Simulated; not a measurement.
# Fe3N: the cost of one run

Method: DFT PBE, PAW, plane waves, scalar-relativistic.

## 1. Starting point

Symmetry: P6_322, No. 182, hexagonal system. The conventional cell has a = 4.668 Å, b = 4.668 Å, c = 4.362 Å, α = 90.00°, β = 90.00°, γ = 120.00°. Fe (site symmetry 2) has 2 N at 1.90 Å as nearest neighbours. N (site symmetry 32) has 6 Fe at 1.90 Å as nearest neighbours.

As a file:

```
Fe N
1.0
     4.66800    0.00000    0.00000
    -2.33400    4.04261    0.00000
     0.00000    0.00000    4.36200
Fe N
6 2
Cartesian
  1.5558 0.0000 0.0000
  -0.7779 1.3474 0.0000
  1.5561 2.6952 0.0000
  -1.5561 2.6952 2.1810
  3.1122 0.0000 2.1810
  0.7779 1.3474 2.1810
  0.0000 2.6951 3.2715
  2.3340 1.3475 1.0905
```

Atoms are counted from 1 in the order of input.yaml (N8 and so on).

Known so far: 10 plain starts ended in 5 states. The lowest came from “parallel moments scaled by 0.2, plain SCF [Fe1 0.80, Fe2 0.80, Fe3 0.80, Fe4 0.80, Fe5 0.80, Fe6 0.80 μB]”: ferromagnetic, site moments Fe1 1.93, Fe2 1.93, Fe3 1.93, Fe4 1.93, Fe5 1.93, Fe6 1.93 μB, total 12.13 μB per cell, no gap on the k-mesh, free energy -27651.4088 eV.

Runs to come: parallel moments, default search for lower states; opposed moments ++-++-, default search for lower states; the moments typed in its input, symmetry off, plain SCF; the moments typed in its input, standard search for lower states.

“Plain SCF” means no search for lower states. The default search lets the program follow hints of a lower state (another filling of open shells, a soft direction), where it sees any. The standard and full searches may also try other magnetic orders and fillings, and need not reach the lowest state. With a search on, the program may also reshape the start on open shells. 

The total moment includes the space between the atomic spheres.

## 2. Parallel moments, default search for lower states

Input file input.yaml:

```yaml
crystal:
  lattice:
    - [4.66800148, 0.0, 0.0]
    - [-2.33400074, 4.04260787, 0.0]
    - [0.0, 0.0, 4.362]
  atoms:
    - { symbol: Fe, position: [0.3333, 0.0, 0.0], spin: 4.0 }
    - { symbol: Fe, position: [0.0, 0.3333, 0.0], spin: 4.0 }
    - { symbol: Fe, position: [0.6667, 0.6667, 0.0], spin: 4.0 }
    - { symbol: Fe, position: [0.0, 0.6667, 0.5], spin: 4.0 }
    - { symbol: Fe, position: [0.6667, 0.0, 0.5], spin: 4.0 }
    - { symbol: Fe, position: [0.3333, 0.3333, 0.5], spin: 4.0 }
    - { symbol: "N", position: [0.33333333, 0.66666667, 0.75] }
    - { symbol: "N", position: [0.66666667, 0.33333333, 0.25] }
magnetization:
  spin_polarized: true
hamiltonian:
  xc: pbe
  pseudopotentials: { kind: paw }
basis:
  ecutwfc: 420
kpoints:
  mp_grid: { grid: [5, 5, 5] }
scf:
  occupations: { method: gaussian, width: 0.02 }
output:
  forces: true
  stress: true
```

Q: Estimate wall time and peak memory on 2 threads of an Arm CPU, shared host.

About 84 s, with a peak of 0.4 GiB.
